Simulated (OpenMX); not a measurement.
# AlAs under changes of volume

One of the cells (22.675 Å³/atom); the others are scaled copies at fixed shape and fractional positions:

```
CELL_PARAMETERS angstrom
0.00000 2.83040 2.83040
2.83040 0.00000 2.83040
2.83040 2.83040 0.00000
ATOMIC_POSITIONS crystal
As 0.75000 0.75000 0.75000
Al 0.00000 0.00000 0.00000
```

- Program: OpenMX 3.8.5
- Functional: PBE
- Potentials or basis: OpenMX 2013 PBE set, As7.0-s3p2d1, Al7.0-s2p1d1, fixed grid of 45 × 45 × 45 points
- k mesh: 9 × 9 × 9
- Occupations: fermi-dirac, width 0.05 eV
- Spin: no spin polarisation

```tsv
volume (Å³/atom)	energy over the lowest point (meV/atom)	gap on the mesh (eV)
21.314	75.11	1.95
21.768	50.77	1.99
22.221	31.94	2.04
22.675	17.85	2.08
23.128	?	?
23.582	2.27	1.89
24.035	0.00	1.73
```

Problem. What does the run at 23.128 Å³/atom give?

Solution. Energy over the lowest point 8.05 meV/atom; gap on the mesh 2.06 eV.

Worked out: A Birch-Murnaghan fit of order 3 (a polynomial in V^(-2/3)) to the other rows has its minimum at 24.13 Å³/atom, just outside them, with B0 = V·E''(V) = 58 GPa and B' = 4.5. It gives 8.12 meV/atom at 23.128 Å³/atom, against the run's 8.05. A parabola through the other rows of the gap, of slope -4.17 eV per unit of ln V there, gives 1.99 eV, against the run's 2.06.

Energies are extrapolated to zero smearing.

Caveats: the basis has few d functions beyond the semicore shells, which can make volumes several per cent too large; an odd mesh through Γ misses points on the zone boundary, where band edges often lie; the basis of atomic orbitals isn't converged, which shifts pressures, moduli and gaps. Spin-orbit coupling on As is left out.

Time and hardware: 7 timed runs behind this (PBE single point; inputs of 2 atoms) took 40 to 49 s of wall time each (median 46 s), on one thread of Arm Neoverse V1. Launch command: `openmx AlAs.dat -nt 1 > AlAs.std`. The hosts were shared with other jobs, which can slow a run.
